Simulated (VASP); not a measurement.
LuP in VASP: convergence with k mesh

Input of the first run (k mesh 2 × 2 × 2); the others differ in this setting and in those tied to it:

The input INCAR:

```
PREC = Accurate
ENCUT = 520
EDIFF = 1E-6
ISMEAR = 0
SIGMA = 0.02
LREAL = False
LASPH = True
NELM = 60
ALGO = Normal
ISIF = 2
LWAVE = False
LCHARG = False
GGA = PE
NBANDS = 22
```

File KPOINTS:

```
regular mesh
0
Gamma
  2 2 2
```

POSCAR

```
LuP
1.0
    0.0000000000      2.7618574834      2.7618574834
    2.7618574834      0.0000000000      2.7618574834
    2.7618574834      2.7618574834      0.0000000000
Lu P
1 1
Direct
    0.0000000000      0.0000000000      0.0000000000
    0.5000000000      0.5000000000      0.5000000000
```

Potentials or basis: VASP PAW PBE potentials, release 64 (Lu, P).

The run is started by

```bash
$ cat potpaw_PBE.64/Lu/POTCAR potpaw_PBE.64/P/POTCAR > POTCAR
$ mpirun -np 1 vasp_std > vasp.out
```

The cell comes from a database or a generator and needn't be the stable form of this composition.

Hardware: 1 thread of Intel(R) Xeon(R) 6975P-C (Granite Rapids), with other jobs on the host.

```
      k mesh  energy less the tightest run, at zero smearing (meV/atom)  pressure (GPa)  SCF cycles  CPU time (s)  peak memory (GiB)
   2 × 2 × 2                                                     552.25           -1.47          12           3.6               0.17
   3 × 3 × 3                                                     130.59            0.65          12             4               0.17
   4 × 4 × 4                                                      21.51            0.52          12           5.4               0.17
   5 × 5 × 5                                                      11.63            0.75          13           6.7               0.18
   6 × 6 × 6                                                       3.92            0.60          12           8.3               0.18
   8 × 8 × 8                                                       0.25            0.39          12            13               0.19
   9 × 9 × 9                                                       0.21            0.38          12            15               0.19
11 × 11 × 11                                                       0.47            0.41          12            23               0.21
14 × 14 × 14                                                       0.00            0.44          12            41               0.24
```

Against the tightest run, the energy stays within 1 meV/atom from 8 × 8 × 8 on; the pressure stays within 0.1 GPa from 8 × 8 × 8 on. Meshes of other sizes hit other points, so gaps and Fermi surfaces needn't settle smoothly. The tightest run that finished is the yardstick and may itself not be fully converged.

Spin-orbit coupling is left out, which matters for the levels of Lu.
